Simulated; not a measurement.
**Does relaxation matter for the field gradients of AlHO2?**

Start: a COD entry, atoms as given.

Space group Pnma (No. 62); a = 9.4253, b = 2.8452, c = 4.4007 Å.

| site | Wyckoff | site symmetry | x | y | z |
| --- | --- | --- | --- | --- | --- |
| Al | 4c | .m. | 0.8555 | 0.7500 | 0.0447 |
| H | 4c | .m. | 0.0876 | 0.7500 | 0.4095 |
| O9 | 4c | .m. | 0.1989 | 0.7500 | 0.7123 |
| O13 | 4c | .m. | 0.0534 | 0.7500 | 0.1971 |

One atom of each set is listed.

Method: Kohn–Sham DFT, PBE, plane waves and PAW, scalar-relativistic, 420 eV cutoff, Γ-centred 3×7×5 k-points, Fermi–Dirac smearing 0.02 eV.

The largest force at the start is 0.58 eV/Å. Relaxing the ions at fixed cell moves them by 0.056 Å at most (atom 9, O) and 0.041 Å rms.

```json
{"site": "Al", "moved (Å)": "0.029", "first shell before": "6 O at 1.85–1.98 Å", "first shell after": "6 O at 1.86–1.98 Å", "V_zz before (10²¹ V/m²)": "0.86", "η before": "0.64"}
{"site": "H", "moved (Å)": "0.050", "first shell before": "1 O at 0.99 Å", "first shell after": "1 O at 1.01 Å", "V_zz before (10²¹ V/m²)": "3.08", "η before": "0.02"}
{"site": "O9", "moved (Å)": "0.056", "first shell before": "3 Al at 1.85–1.86 Å; also 1 H at 1.70 Å", "first shell after": "3 Al at 1.86–1.87 Å; also 1 H at 1.60 Å", "V_zz before (10²¹ V/m²)": "-3.19", "η before": "0.40"}
{"site": "O13", "moved (Å)": "0.019", "first shell before": "1 H at 0.99 Å, 3 Al at 1.97–1.98 Å", "first shell after": "1 H at 1.01 Å, 3 Al at 1.97–1.98 Å", "V_zz before (10²¹ V/m²)": "8.46", "η before": "0.10"}
```

(1) What are V_zz and η after the relaxation?

Results:

(1) 

```tsv
site	V_zz after	η after	change of V_zz
Al	0.74	0.70	-0.12
H	2.37	0.02	-0.71
O9	-2.89	0.53	+0.30
O13	7.82	0.13	-0.64
```

The largest change of V_zz is on H, from 3.08 to 2.37. In per cent, |V_zz| changes by -15 on Al, -23 on H, -9 to -8 on O (all sites that start above 0.5). The bond to hydrogen gets longer (H–O from 0.99 to 1.01 Å), and the gradient at hydrogen falls steeply with it.

Before: At this cell the PBE pressure is 7 GPa, so with PBE the cell would grow if it were relaxed.
After: At this cell the principal stresses reach 5 GPa in size with PBE, which can matter for small gradients.

Run times: of two timed runs behind this (inputs of 16 atoms), the shorter needed 13 s of wall time and the longer 41 s, on one thread of Arm Neoverse V1. Launch command: `dft run input.yaml --threads 1 --pin off --max-ram 2560MiB --backend cpu --events-out ev --progress --plain --runs-dir out`. The hosts were shared, and the program was a development build.
